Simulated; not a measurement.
Runs of the program on MgTe. It takes space group Fm-3m (No. 225, cubic). Conventional cell: a = 5.945 Å, b = 5.945 Å, c = 5.945 Å, α = 90.00°, β = 90.00°, γ = 90.00°. Around Te (site symmetry m-3m) lie 6 Mg at 2.97 Å. Around Mg (site symmetry m-3m) lie 6 Te at 2.97 Å. The cell comes from a database or a generator and needn't be the stable form of this composition.

| task | level | potentials or basis | k mesh | cutoff (eV) | smearing | basis error allowed | mesh quality | gap on the mesh (eV) | pressure (GPa) | V0 of scaled cells (Å³/atom) | B0 (GPa) |
| --- | --- | --- | --- | --- | --- | --- | --- | --- | --- | --- | --- |
| single point | PBE | all-electron PAW datasets made for the crystal | 4 × 4 × 4 | 240 | fermi-dirac 0.05 eV | - | coarse | (a) | 1.2 | - | - |
| single point | HSE06 | all-electron PAW datasets made for the crystal | 4 × 4 × 4 | 270 | fermi-dirac 0.05 eV | - | coarse | 1.07 | 0.1 | - | - |
| equation of state | LDA | all-electron LAPW, scalar-relativistic | 8 × 8 × 8 | - | fermi-dirac 0.05 eV | 0.001 eV/atom | not flagged | - | - | 24.99 | (b) |
| single point | PBE | all-electron LAPW, scalar-relativistic | 5 × 5 × 5 | 168 | fermi-dirac 0.03 eV | 0.001 eV/atom | not flagged | (d) | (c) | - | - |
| equation of state | PBEsol | all-electron LAPW, scalar-relativistic | 8 × 8 × 8 | - | fermi-dirac 0.05 eV | 0.001 eV/atom | not flagged | - | - | 25.74 | 50 |
| single point | PBE0 | all-electron PAW datasets made for the crystal | 4 × 4 × 4 | 270 | fermi-dirac 0.05 eV | - | coarse | 1.74 | 0.1 | - | - |
| phonons | PBE | all-electron LAPW, scalar-relativistic | 8 × 8 × 8 | 183 | fermi-dirac 0.05 eV | 0.001 eV/atom | not flagged | 0.45 | - | - | - |

Alike in all rows: no spin polarisation; cell as given.

Fill in the values left out.

(a) 0.42; (b) 53; (c) 0.9; (d) 0.81.

Caveats: some runs use coarse meshes; spin-orbit coupling is left out, which moves the levels of the heavy elements (some runs); an odd mesh through Γ misses points on the zone boundary, where band edges often lie (some runs).

A k mesh can miss the band edges, and the runs leave out spin-orbit coupling on Te.

The runs don't all hold the same shells in valence.

Wall-clock times: PBE single point (2 runs, 2 atoms), 1.9 to 2 s each; HSE06 single point (2 atoms), 19 s; PBEsol equation of state (2 atoms), 20 s; PBE phonon run, 20 s; LDA equation of state (2 atoms), 21 s; PBE0 single point (2 atoms), 21 s. They ran on one thread of Intel Xeon 6975P-C (Granite Rapids). Launch command of the longest: `dft run input.yaml --threads 1 --pin off --max-ram 3072MiB --backend cpu --events-out ev --progress --plain --runs-dir out`. This isn't a like-for-like benchmark. The hosts were shared, and the program was a development build.
